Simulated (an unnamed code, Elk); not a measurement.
# Do Elk and the unnamed code agree on BeNi (Pm-3m)?

```xyz
2
Lattice="2.5870 0.0000 0.0000 0.0000 2.5870 0.0000 0.0000 0.0000 2.5870" Properties=species:S:1:pos:R:3 pbc="T T T"
Be    0.0000    0.0000    0.0000
Ni    1.2935    1.2935    1.2935
```

Cell and positions are as listed in the database, not relaxed. Both programs use PBEsol, scalar-relativistic bands, a 10×10×10 mesh for the density and a 20×20×20 mesh for the levels. Elk 11.2.3 with local patches: APW+lo, RKmax 7.5, extra and conduction local orbitals on the fine mesh. The unnamed code: LAPW with a basis error target of 1 meV/atom.

Q: How do the interband spectra along x compare, as means of ε₂ over windows of 3 eV (independent particles; Gaussian lines of σ = 0.15 eV in the unnamed code, Lorentzian lines of half width 0.11 eV in Elk)?

A: 

```csv
window (eV),Elk,unnamed code,unnamed code/Elk
3 to 6,7.01,7.09,1.01
6 to 9,4.44,4.42,0.99
9 to 12,3.82,3.84,1.01
12 to 15,2.33,2.33,1.00
15 to 18,1.14,1.12,0.98
```

Lorentzian tails move some weight between windows, most of all next to a gap or a strong peak.

Known limits: no spin polarisation, a magnetic state may lie lower; these sums move with the mesh, by several per cent and more for small sheets; Fermi surface not resolved by the mesh.

Wall time with 2 atoms in the input: PBEsol band structure in the unnamed code, 34 s, on one thread of Intel Xeon 6975P-C (Granite Rapids). The hosts were shared, and the unnamed code was a development build.
